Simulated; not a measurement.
## YAs: energy from the work of forces and stress

```xyz
2
Lattice="0.0000 2.8930 2.8930 2.8930 0.0000 2.8930 2.8930 2.8930 0.0000" Properties=species:S:1:pos:R:3 pbc="T T T"
Y     0.0000    0.0000    0.0000
As    2.8930    2.8930    2.8930
```

These are results of DFT PBE, scalar-relativistic, plane waves, PAW, not measurements.

Settings: cutoff 420 eV, Γ-centred mesh 12×12×12 on the computed 2-atom cell, Gaussian smearing of 0.10 eV; no spin polarisation.

At the start the stress (GPa, compression positive, xx yy zz yz xz xy) is 1.60 1.60 1.60 0.00 0.00 0.00 and all forces are under 0.005 eV/Å. Each variant moves atoms by u and then strains the cell by ε, so an atom ends at (r + u)(1 + ε); shears are tensor components, each standing twice in ε. The starting volume is 48.43 Å³.

Variant 1: strain (xx yy zz yz xz xy, %) 1.98 1.98 1.98 0.00 0.00 0.00. There the stress is -2.72 -2.72 -2.72 0.00 0.00 0.00 GPa.

Variant 2: strain (xx yy zz yz xz xy, %) -0.66 -0.66 -0.66 0.00 0.00 0.00. There the stress is 3.29 3.29 3.29 0.00 0.00 0.00 GPa.

Variant 3: no strain, moves (Å) Y1 (0.039, -0.080, 0.016). There the stress is 1.72 2.21 1.59 0.05 -0.03 0.12 GPa and the forces (eV/Å) are Y1 (-0.19, 0.41, -0.08); As2 (0.19, -0.41, 0.08).

Variant 4: strain (xx yy zz yz xz xy, %) 7.08 1.08 1.08 2.94 1.93 -1.93, moves (Å) Y1 (0.000, 0.071, 0.071); As2 (0.000, -0.071, -0.071). There the stress is -7.75 -0.38 -0.38 -2.70 -1.17 1.17 GPa and the forces (eV/Å) are Y1 (0.00, -0.69, -0.69); As2 (0.00, 0.69, 0.69).

Q: Estimate each change of free energy from forces and stresses by the trapezoid rule along the path (r + tu)(1 + tε), t from 0 to 1, and compare with the computed change.

A: The derivative of the energy along the path is −F·u(1 + tε) for the atoms and −V σ(1 + tε)⁻¹ : ε for the cell, with F, σ and V taken at t (σ positive in compression; 1 eV/Å³ = 160.2 GPa). Averaging t = 0 and t = 1 gives, in meV per atom:
```
variant work on atoms work on cell sum computed
      1            0.0           5.5    5.5       6.1
      2            0.0           7.2    7.2       7.2
      3           10.3           0.0   10.3      10.3
      4           50.6          51.4  102.0     111.4
```

The rule is exact for a quadratic energy surface and overshoots a term ct³ by c/2, so the difference between the last two columns measures the net anharmonic part along the path (terms of opposite sign can cancel, and the finite basis adds a little): 0 to 10 % here.

Timing: 5 timed runs behind this (PBE single point; inputs of 2 atoms) took 3.5 to 80 s of wall time each (median 6 s), on one thread (processor not recorded). The program was a development build.
